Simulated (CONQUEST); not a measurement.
CdTe:

```
Te Cd
1.0
     4.53255    0.00000    0.00000
     0.00000    4.53255    0.00000
     0.00000    0.00000    6.41000
Te Cd
2 2
Direct
  0.49310 0.00097 0.74204
  0.99310 0.50097 0.24204
  0.49575 0.50158 0.50336
  0.99575 0.00158 0.00336
```

The cell isn't the ideal one: atoms moved at random, drawn with an rms of 0.05 Å.

Program: CONQUEST 1.3. Alike in all runs: task single point; level PBE; no spin polarisation; cell atoms moved at random, drawn with an rms of 0.05 Å; k mesh 6 × 6 × 4; smearing fermi-dirac 0.05 eV.

Order these runs on this cell by their band gap on the k mesh, lowest first.
A. potentials or basis PseudoDojo NC PBE, DZP, multi-site functions of range 6.5 bohr, grid cutoff 120 Ha
B. potentials or basis PseudoDojo NC PBE, DZP, multi-site functions of range 5 bohr, grid cutoff 120 Ha
C. potentials or basis PseudoDojo NC PBE, SZP, grid cutoff 120 Ha
D. potentials or basis PseudoDojo NC PBE, DZP, multi-site functions of range 12 bohr, grid cutoff 120 Ha
E. potentials or basis PseudoDojo NC PBE, DZ, grid cutoff 120 Ha

B (0.50 eV), E (0.66 eV), D (0.98 eV), C (1.14 eV), A (1.31 eV).

Caveats: spin-orbit coupling is left out, which moves the levels of the heavy elements; the basis of atomic orbitals isn't converged, which shifts pressures, moduli and gaps; multi-site functions contract the basis, which raises the energy a little and makes forces and stress less exact (some runs); the atomic basis is small (some runs); the box holds several primitive cells, so bands are folded and the points are those of the box's own zone (some runs).

A k mesh can miss the band edges.

Cost: 5 timed runs behind this (PBE single point) took 25 s to 1.8 min of wall time each (median 62 s), on one thread of Intel Xeon 6975P-C (Granite Rapids) or Intel Xeon Platinum 8375C (Ice Lake). Launch command: `Conquest`. The hosts were shared, so the times are rough.
